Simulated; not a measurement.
# SiC (Moissanite 3C) (F-43m): notebook

One crystal, SiC (Moissanite 3C), is run at these levels: PBE; tasks: single point.

Program: an electronic-structure code. These are calculated values, not measurements. Logs are shortened: lines on timing, memory, paths and dates and some standing lists are left out, and cuts for length are marked.

**The experiment to reproduce.**

“Insight into the structural, elastic and electronic properties of a new orthorhombic 6O-SiC polytype”, 2020, pmc:7200658 quotes, for a bulk crystal of SiC: band gap 2.4 eV (indirect).

The runs below are set against these values where they give the same quantity.

**1. Starting point**

The structure is cubic, space group F-43m (No. 216). The conventional cell has a = 4.358 Å, b = 4.358 Å, c = 4.358 Å, α = 90.00°, β = 90.00°, γ = 90.00°. Around Si (site symmetry -43m) lie 4 C at 1.89 Å. C (site symmetry -43m) is surrounded by 4 Si at 1.89 Å.

**2. Single point, PBE**

input.yaml

```yaml
crystal:
  lattice:
    - [0.0, 2.179, 2.179]
    - [2.179, 0.0, 2.179]
    - [2.179, 2.179, 0.0]
  atoms:
    - { symbol: Si, position: [0.0, 0.0, 0.0] }
    - { symbol: C, position: [0.75, 0.75, 0.75] }
hamiltonian:
  xc: pbe
  pseudopotentials: { kind: paw }
kpoints:
  mp_grid: { grid: [10, 10, 10] }
scf:
  occupations: { method: gaussian, width: 0.022 }
output:
  forces: true
  stress: true
  eigenvalues: true
```

Potentials or basis: built-in PAW.

Command:

```
$ dft run input.yaml --threads 2 --pin off --max-ram 5632MiB --backend cpu --events-out ev --progress --plain --runs-dir out
```

The log of the run:

```text
Warning: RAYON_NUM_THREADS=2 ignored (pool sized by the plan → 2); use --threads N
Engine: dft, x86_64-unknown-linux-gnu
Pseudopotentials: kind: paw
Pseudopotential: Si, paw, valence charge 4, recommended cutoff 420 eV (normal), Si.paw
Pseudopotential: C, paw, valence charge 4, recommended cutoff 420 eV (normal), C.paw
Functional definition: PBE
  parameter kappa = 0.804
  parameter beta = 0.06672455060314922
  exchange = pbe_x(kappa = kappa, mu = beta*pi^2/3)
  correlation = pbe_c(beta = beta)
Crystal: 2 atoms, lattice volume = 20.692 Å³
Basis set: ecut = 420 eV, 411 PW (Γ), exchange–correlation on 48×48×48 points (8 copies of the dense FFT grid, shifted against one another)
Bands: 8, of which v1, the nominal top of the filled ones, is band 4 counted from 1 (3 counted from 0)
Symmetry: 24 space group operations
Space group: F-43m (ITA 216), of the structure as read, at distance tolerance 2.7e-5 Å
k-points: 47 of 1000 (time reversal used)
Non-local potential: Si, projectors of the file, l = 0: 2, l = 1: 2, l = 2: 2
Non-local potential: C, projectors of the file, l = 0: 2, l = 1: 2, l = 2: 1
PAW form: soft (Blöchl's): semilocal exchange-correlation on the pseudo side does not see the compensation charge
PAW one-centre angular grid: Si, 110 points (default); XC on 64 Gauss nodes
PAW one-centre angular grid: C, 110 points (default); XC on 64 Gauss nodes
Initial density: superposition of atomic densities (neutral atoms: chi_scale 0, normalization atom), corrected by the library's trained network
Initial wavefunctions: pseudopotential atomic-orbital guess
Functional: x = pbe(κ = 0.804, μ = 0.2195149727645171), c = pbe(β = 0.06672455060314922)
SCF iter   1: F=—  HF=-887.156966 eV  |F-HF|=—  |Δ(HF+E_count)|=         —  Δρ=2.26e-3  dr2=1.09e-3  ethr=1.77e-3  ⟨swp⟩=6.1  Hψ=3124  notcnv=0
preconditioner: auto → none  [insulator: Δε(μ)=1.336 eV  Ē_g=14.040 eV  σ=0.022 eV  W_gap=1.00  n_scr=0 (ndim 8)  ℏωp=23.1 eV  f_vac=0.000  D(μ)=0.00/eV (n_scr^D=0)  ε∞_Penn≈3.7]
SCF iter   2: F=—  HF=-887.156950 eV  |F-HF|=—  |Δ(HF+E_count)|=   1.68e-5  Δρ=8.43e-4  dr2=9.23e-5  ethr=1.36e-5  ⟨swp⟩=2.5  Hψ=1060  notcnv=0
SCF iter   3: F=—  HF=-887.156961 eV  |F-HF|=—  |Δ(HF+E_count)|=   1.15e-5  Δρ=3.59e-4  dr2=6.51e-6  ethr=1.15e-6  ⟨swp⟩=2.6  Hψ=558  notcnv=0
SCF iter   4: F=—  HF=-887.156988 eV  |F-HF|=—  |Δ(HF+E_count)|=   2.65e-5  Δρ=4.17e-5  dr2=3.09e-7  ethr=8.13e-8  ⟨swp⟩=2.1  Hψ=550  notcnv=0
iter 5 did not close the SCF: its close was put off for the readings that it lacked (scf_convergence_deferred on its scf_iter line)
SCF iter   5: F=-887.156988 eV  HF=-887.156988 eV  |F-HF|=1.85e-9  |Δ(HF+E_count)|=   1.57e-7  Δρ=2.95e-6  dr2=7.54e-10  ethr=3.86e-9  ⟨swp⟩=2.2  Hψ=550  notcnv=0
SCF iter   6: F=-887.156988 eV  HF=-887.156988 eV  |F-HF|=3.27e-11  |Δ(HF+E_count)|=   2.09e-9  Δρ=3.26e-7  dr2=9.86e-12  ethr=9.42e-12  ⟨swp⟩=1.5  Hψ=1126  notcnv=0
SCF 1 converged in 6 iterations: F = -887.156988 eV  dr2 = 9.86e-12
SCF converged after 6 iterations
Free energy (F): -887.156988 eV
Harris-Foulkes:  -887.156988 eV  (|F-HF|=3.27e-11)
Internal energy: -887.156988 eV  (E = F + TS)
E sigma→0 (E₀):  -887.156988 eV
Fermi energy:    10.159343 eV
--- Per-component energies (eV) ---
  E_band       = 28.694761
  E_kinetic    = 135.723461
  E_local      = -104.408719  (includes V_loc(G=0)·N_el)
  E_nonlocal   = 51.849445
  E_hartree    = 32.057423
  E_xc         = -105.503257
  E_vxc        = -109.369885  (∫ρ·V_xc dr)
  E_paw        = -612.091573  (= ΣΔE_a)
  E_vpaw       = -9.214387  (= ΣTr[D̂ρ^β])
  E_aug_tail   = 0.000011  (compensation charges beyond the density's cutoff)
  E_ewald      = -284.783780
  E_smearing   = -0.000000  (= −TS)
  E_closure    = 0.000000  (closes the sum)
  Σ components = -887.156988   (vs F -887.156988, Δ=0.00e0)
--- Forces (eV/Å), atoms counted from 1 ---
  atom   1  Si    -0.00000000     0.00000000     0.00000000
  atom   2  C      0.00000000     0.00000000     0.00000000
  max |Σ_I F_I| component: 2.22e-16 eV/Å
--- Stress (GPa, compression-positive) ---
        3.270197      -0.000000      -0.000000
        0.000000       3.270197       0.000000
       -0.000000       0.000000       3.270197
  P = ⅓ Tr σ = 3.2702 GPa (32.702 kbar)
--- Band table (eV; the first three rows and the last of 47) ---
  k-point 0: bands = ["-5.9243", "9.4796", "9.4796", "9.4796", "15.6933", "16.7893", "16.7893", "16.7893"]
  k-point 1: bands = ["-5.7288", "8.4712", "9.3460", "9.3460", "15.9607", "17.0320", "17.0320", "17.0581"]
  k-point 2: bands = ["-5.1514", "6.3515", "9.0392", "9.0392", "15.6774", "17.3902", "17.3902", "18.2526"]
  k-point 46: bands = ["-0.6988", "2.3441", "4.6856", "4.9084", "14.1642", "17.5362", "19.5053", "20.6798"]
```

Wall time 1 s (2 threads of Intel Xeon at 2.70GHz, shared host); peak memory 0.3 GiB.

Results:

| Quantity | Value |
| --- | --- |
| Free energy | -887.1570 eV |
| Pressure | 3.3 GPa |
| Band gap on the k mesh | 1.36 eV, indirect (least direct gap 4.55 eV) |

**3. Single point, PBE**

input.yaml: that of step 2 with these lines changed.

```diff
@@ -14,3 +14,3 @@
 scf:
-  occupations: { method: gaussian, width: 0.022 }
+  occupations: { method: gaussian, width: 0.023 }
 output:
```

Potentials or basis: built-in PAW.

Command:

```
$ dft run input.yaml --threads 2 --pin off --max-ram 5632MiB --backend cpu --events-out ev --progress --plain --runs-dir out
```

Run time: 0.83 s. Hardware: 2 threads of Intel Xeon at 2.70GHz, shared host; peak memory 0.3 GiB.

The run converged. Its results:

```
Free energy            : -887.1570 eV
Pressure               : 3.3 GPa
Band gap on the k mesh : 1.36 eV, indirect (least direct gap 4.55 eV)
```

Levels at points of the mesh, in eV from the valence-band top:
| k point | band 1 | band 2 | band 3 | band 4 | band 5 | band 6 | band 7 | band 8 |
| --- | --- | --- | --- | --- | --- | --- | --- | --- |
| (0.00, 0.00, 0.00) | -15.40 | 0.00 | 0.00 | 0.00 | 6.21 | 7.31 | 7.31 | 7.31 |
| (0.00, 0.00, -0.50) | -11.84 | -8.53 | -1.05 | -1.05 | 5.43 | 7.23 | 7.23 | 10.04 |
| (0.00, -0.50, -0.50) | -10.38 | -7.80 | -3.19 | -3.19 | 1.36 | 4.33 | 14.02 | 14.02 |

**4. Single point, PBE**

input.yaml: that of step 3 with these lines changed.

```diff
@@ -14,3 +14,3 @@
 scf:
-  occupations: { method: gaussian, width: 0.023 }
+  occupations: { method: gaussian, width: 0.024 }
 output:
```

Potentials or basis: built-in PAW.

Command:

```
$ dft run input.yaml --threads 2 --pin off --max-ram 5632MiB --backend cpu --events-out ev --progress --plain --runs-dir out
```

The log of the run:

```text
Warning: RAYON_NUM_THREADS=2 ignored (pool sized by the plan → 2); use --threads N
[... 9 set-up lines as earlier in the session ...]
Crystal: 2 atoms, lattice volume = 20.692 Å³
Basis set: ecut = 420 eV, 411 PW (Γ), exchange–correlation on 48×48×48 points (8 copies of the dense FFT grid, shifted against one another)
Bands: 8, of which v1, the nominal top of the filled ones, is band 4 counted from 1 (3 counted from 0)
[... 2 set-up lines as earlier in the session ...]
k-points: 47 of 1000 (time reversal used)
[... 3 set-up lines as earlier in the session ...]
[... 20 lines left out ...]
Fermi energy:    10.159343 eV
--- Per-component energies (eV) ---
  E_band       = 28.694762
  E_kinetic    = 135.723461
  E_local      = -104.408718  (includes V_loc(G=0)·N_el)
  E_nonlocal   = 51.849445
  E_hartree    = 32.057423
  E_xc         = -105.503257
  E_vxc        = -109.369885  (∫ρ·V_xc dr)
  E_paw        = -612.091573  (= ΣΔE_a)
  E_vpaw       = -9.214387  (= ΣTr[D̂ρ^β])
  E_aug_tail   = 0.000011  (compensation charges beyond the density's cutoff)
  E_ewald      = -284.783780
  E_smearing   = -0.000000  (= −TS)
  E_closure    = 0.000000  (closes the sum)
  Σ components = -887.156988   (vs F -887.156988, Δ=0.00e0)
--- Forces (eV/Å), atoms counted from 1 ---
  atom   1  Si    -0.00000000     0.00000000     0.00000000
  atom   2  C      0.00000000    -0.00000000     0.00000000
  max |Σ_I F_I| component: 1.48e-16 eV/Å
--- Stress (GPa, compression-positive) ---
        3.270198       0.000000      -0.000000
       -0.000000       3.270198       0.000000
       -0.000000       0.000000       3.270198
  P = ⅓ Tr σ = 3.2702 GPa (32.702 kbar)
--- Band table (eV; the first three rows and the last of 47) ---
  k-point 0: bands = ["-5.9243", "9.4796", "9.4796", "9.4796", "15.6933", "16.7893", "16.7893", "16.7893"]
  k-point 1: bands = ["-5.7288", "8.4712", "9.3460", "9.3460", "15.9607", "17.0320", "17.0320", "17.0581"]
  k-point 2: bands = ["-5.1514", "6.3515", "9.0392", "9.0392", "15.6774", "17.3902", "17.3902", "18.2526"]
  k-point 46: bands = ["-0.6988", "2.3441", "4.6856", "4.9084", "14.1642", "17.5362", "19.5053", "20.6798"]
```

It took 0.88 s on 2 threads of Intel Xeon at 2.70GHz, shared host; peak memory 0.29 GiB.

What came out:

| Item | Value |
| --- | --- |
| Free energy | -887.1570 eV |
| Pressure | 3.3 GPa |
| Band gap on the k mesh | 1.36 eV, indirect (least direct gap 4.55 eV) |

Levels at points of the mesh, in eV from the valence-band top:
```csv
k point,band 1,band 2,band 3,band 4,band 5,band 6,band 7,band 8
"(0.00, 0.00, 0.00)",-15.40,0.00,0.00,0.00,6.21,7.31,7.31,7.31
"(0.00, 0.00, -0.50)",-11.84,-8.53,-1.05,-1.05,5.43,7.23,7.23,10.04
"(0.00, -0.50, -0.50)",-10.38,-7.80,-3.19,-3.19,1.36,4.33,14.02,14.02
```

**5. Summary**

| smearing | gap on the mesh (eV) | pressure (GPa) |
| --- | --- | --- |
| gaussian 0.022 eV | 1.36 | 3.3 |
| gaussian 0.023 eV | 1.36 | 3.3 |
| gaussian 0.024 eV | 1.36 | 3.3 |

Alike in all rows: task single point; level PBE; potentials or basis built-in PAW; no spin polarisation; cell as given; k mesh 10 × 10 × 10; cutoff (eV) 420.

On the cell as given the gap runs from 1.36 eV (PBE) to 1.36 eV (PBE).

Absolute energies hang on the potentials; compare differences alone.

**6. Against experiment**

Step 2. Against the measured gap of SiC, 2.4 eV (indirect; quoted in “Insight into the structural, elastic and electronic properties of a new orthorhombic 6O-SiC polytype”, 2020, pmc:7200658), the calculated 1.36 eV is off by -1.04 eV. The value is that of PBE on a finite k mesh, which can miss the band edges, without temperature or zero-point motion. Semilocal functionals fall short of measured gaps as a rule.

Step 3. A measured gap of SiC is 2.4 eV (indirect; quoted in “Insight into the structural, elastic and electronic properties of a new orthorhombic 6O-SiC polytype”, 2020, pmc:7200658); the calculated 1.36 eV misses it by -1.04 eV. The value is that of PBE on a finite k mesh, which can miss the band edges, without temperature or zero-point motion. Semilocal functionals fall short of measured gaps as a rule.

Step 4. Against the measured gap of SiC, 2.4 eV (indirect; quoted in “Insight into the structural, elastic and electronic properties of a new orthorhombic 6O-SiC polytype”, 2020, pmc:7200658), the calculated 1.36 eV is off by -1.04 eV. The value is that of PBE on a finite k mesh, which can miss the band edges, without temperature or zero-point motion. Semilocal functionals fall short of measured gaps as a rule.
